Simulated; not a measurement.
## Sn₃Ge: computed properties

All numbers below come from an electronic-structure code, DFT PBE, scalar-relativistic, plane waves, PAW.

Plane waves to 420 eV, a k mesh through Γ of 10×10×10 on the computed 4-atom cell and Gaussian smearing (0.10 eV); no spin polarisation.

The structure is relaxed at this level of theory with its symmetry kept. Whether it is the stable form of this composition wasn't checked.

Symmetry: Fm-3m, No. 225, cubic system. The conventional cell has a = 7.425 Å, b = 7.425 Å, c = 7.425 Å, α = 90.00°, β = 90.00°, γ = 90.00°. Around Sn (site symmetry -43m) lie 4 Sn at 3.22 Å and 4 Ge at 3.22 Å. Sn (site symmetry m-3m) is surrounded by 8 Sn at 3.22 Å. Ge (site symmetry m-3m) is surrounded by 8 Sn at 3.22 Å.

| Quantity | Value |
| --- | --- |
| Volume per atom | 25.58 Å³ |
| Formation energy from the elements' standard states (uncorrected) | +0.172 eV/atom |
| Kohn–Sham band gap | none (metal) |
| Density of states at the Fermi level | 2.69 states/eV per cell |
| Löwdin character within 0.5 eV of the Fermi level | Sn 5p 60 %, Ge 4p 25 %, Sn 5s 10 % |
| Bader charges (e) | Sn (2 in the cell) 0.08, Sn (1 in the cell) 0.02, Ge (1 in the cell) -0.19 |

Timing: 3 timed runs behind this (inputs of 2 to 4 atoms) took 1.4 to 72 s of wall time each, on one thread of Intel Xeon Platinum 8259CL (Skylake/Cascade Lake), where recorded. Among them: PBE single point, 72 s. Some hosts were shared, and the program was a development build.
